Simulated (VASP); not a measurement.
# TiCo3 under changes of volume

One of the cells (11.157 Å³/atom); the others are scaled copies at fixed shape and fractional positions:

```
Co Ti
1.0
     3.54703    0.00000    0.00000
     0.00000    3.54703    0.00000
     0.00000    0.00000    3.54703
Co Ti
3 1
Direct
  0.50000 0.50000 0.00000
  0.50000 0.00000 0.50000
  0.00000 0.50000 0.50000
  0.00000 0.00000 0.00000
```

* Program: VASP 6.6.1
* Functional: PBE
* Potentials or basis: VASP PAW PBE potentials, release 64 (Co, Ti_sv)
* Cutoff: 520 eV
* k mesh: 8 × 8 × 8
* Occupations: fermi-dirac, width 0.05 eV
* Spin: collinear spin, ferromagnetic start
* Starting moments: [2.0, 2.0, 2.0, 1.0] μB

```tsv
volume (Å³/atom)	energy over the lowest point (meV/atom)	pressure (GPa)	moment (μB per cell)
10.701	40.40	15.6	0.30
10.929	22.33	10.1	0.50
11.157	?	?	?
11.840	0.00	-2.7	2.65
12.067	6.17	-6.0	2.67
```

**Question.** What does the run at 11.157 Å³/atom give?

**Answer.** Energy over the lowest point 11.68 meV/atom; pressure 5.1 GPa; moment 0.66 μB per cell.

Worked out: A Birch-Murnaghan fit of order 2 (a polynomial in V^(-2/3)) to the other rows has its minimum at 11.64 Å³/atom with B0 = V·E''(V) = 154 GPa. It gives 9.14 meV/atom at 11.157 Å³/atom, against the run's 11.68, and -dE/dV = 7.1 GPa, against 5.1. A parabola through the other rows of the moment, of slope 2.08 μB per Å³/atom there, gives 1.19 μB, against the run's 0.66.

Energies are extrapolated to zero smearing.

Run times: 5 timed runs behind this (PBE equation of state; inputs of 4 atoms) needed 54 to 72 s of wall time each (median 62 s), on one MPI rank of Intel Xeon 6975P-C (Granite Rapids). Launch command: `mpirun -np 1 vasp_std > vasp.out`. The hosts were shared with other jobs, which can slow a run.
